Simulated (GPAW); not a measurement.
Crystal: PdAu3.

```
Au Pd
1.0
     4.07108    0.00000    0.00000
     0.00000    4.07108    0.00000
     0.00000    0.00000    4.07108
Au Pd
3 1
Direct
  0.50000 0.50000 0.00000
  0.50000 0.00000 0.50000
  0.00000 0.50000 0.50000
  0.00000 0.00000 0.00000
```

The cell comes from a database or a generator and needn't be the stable form of this composition.

- Program: GPAW 26.7.0
- Task: relaxation of cell and atoms
- Functional: PBEsol
- Potentials or basis: PAW data sets generated in the run's folder for this functional
- Cutoff: 600 eV
- Basis: pw
- k mesh: 7 × 7 × 7
- Occupations: fermi-dirac, width 0.05 eV
- Spin: no spin polarisation

At the start: pressure -2.9 GPa; volume 16.87 Å³/atom.

**Question.** Where does the relaxation end?

**Answer.** Over 3 steps the energy falls by 2.6 meV/atom and the volume is 16.57 Å³/atom (-1.7 %); space group Pm-3m (No. 221, to 0.05 Å).

Step by step:
```
step  energy change (eV)  largest force (eV/Å)  pressure (GPa)  volume (Å³)
   1              0.0000                0.0000           -2.95        67.47
   2             -0.0037                0.0000           -2.40        67.25
   3             -0.0104                0.0000            0.09        66.29
```

Final structure:
```cif
data_structure
_symmetry_space_group_name_H-M 'P 1'
_symmetry_Int_Tables_number 1
_cell_length_a 4.0472
_cell_length_b 4.0472
_cell_length_c 4.0472
_cell_angle_alpha 90.000
_cell_angle_beta 90.000
_cell_angle_gamma 90.000
_cell_volume 66.29
loop_
_atom_site_label
_atom_site_type_symbol
_atom_site_fract_x
_atom_site_fract_y
_atom_site_fract_z
_atom_site_occupancy
Au1 Au 0.50000 0.50000 0.00000 1
Au2 Au 0.50000 0.00000 0.50000 1
Au3 Au 0.00000 0.50000 0.50000 1
Pd1 Pd 0.00000 0.00000 0.00000 1
```

Caveat: with these Cu and Au data sets, volumes or pressures lay over 1.5 % or 2 GPa off other programs in two to four cells of ten; the real-space grid changes only in steps as the cell moves.

The PBEsol cell relaxation behind this (4 atoms in its input) took 92 s of wall time on one thread of Arm Neoverse V2. The host was shared, so the time is rough.
